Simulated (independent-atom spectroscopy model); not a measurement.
Calculated for a thin film: kinematic factor at the mean atomic weight, Rutherford cross section in the laboratory frame with L'Ecuyer screening, area = atoms × cross section. Energy loss, isotope splitting and nuclear resonances are left out, resolution is ideal, and atoms about as light as the ion give no peak. Conditions: 0.2 MeV ¹H ions, scattering angle 165°.

**Question.** Which composition gives this spectrum?

```
energy (keV)  relative intensity
       173.7                27.2
       185.0                72.8
       187.0               100.0
```

In this model the signal per atom, relative to the largest, is 0.272 for the peak at 173.7, 0.728 for the peak at 185.0, 1.00 for the peak at 187.0.

A. V₂CoSi₂
B. V₂Co₃Si
C. V₂CoSi
D. VCoSi

**Answer.** D. Assignments: 173.7 Si, 185.0 V, 187.0 Co. Intensity over signal per atom gives Si 27.2/0.272 ≈ 100, V 72.8/0.728 ≈ 100, Co 100.0/1.00 ≈ 100, in the ratio 1 : 1 : 1.
